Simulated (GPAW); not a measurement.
## CdSe in GPAW: the effect of exact-exchange share

The system is CdSe.

```xyz
2
Lattice="0.0000 2.8740 2.8740 2.8740 0.0000 2.8740 2.8740 2.8740 0.0000" Properties=species:S:1:pos:R:3 pbc="T T T"
Cd    0.0000    0.0000    0.0000
Se    2.8740    2.8740    2.8740
```

Measurements of this composition are mostly on another form, of space group No. 186.

Alike in all runs:

| Property | Result |
| --- | --- |
| Program | GPAW 26.7.0 |
| Task | single point |
| Potentials or basis | GPAW PAW data sets (gpaw-data 1.2.1) |
| Cutoff | 450 eV |
| Basis | pw |
| k mesh | 3 × 3 × 3 |
| Occupations | fermi-dirac, width 0.05 eV |
| Spin | no spin polarisation |

Task: One run gave: gap on the mesh 1.90 eV. Which exact-exchange share did it use?
A. 0.35
B. 0.1
C. 0.5
D. 0.25
E. 0.2

Result: D.

| exact-exchange share | functional | gap on the mesh (eV) |
| --- | --- | --- |
| 0.1 | PBEh(alpha) | 0.86 |
| 0.2 | PBEh(alpha) | 1.55 |
| 0.25 | PBE0 | 1.90 |
| 0.35 | PBEh(alpha) | 2.62 |
| 0.5 | PBEh(alpha) | 3.74 |

Caveats: all runs use coarse meshes; exact exchange converges slowly with the k mesh, and this mesh is small; an odd mesh through Γ misses points on the zone boundary, where band edges often lie.

Wall times with 2 atoms in the input: PBE0 single point, 61 s; PBEh(alpha) single point (4 runs), 63 to 71 s each. They ran on 4 MPI ranks of Arm Neoverse V2. The times give a sense of scale, and aren't a controlled comparison. The hosts were shared, so the times are rough.
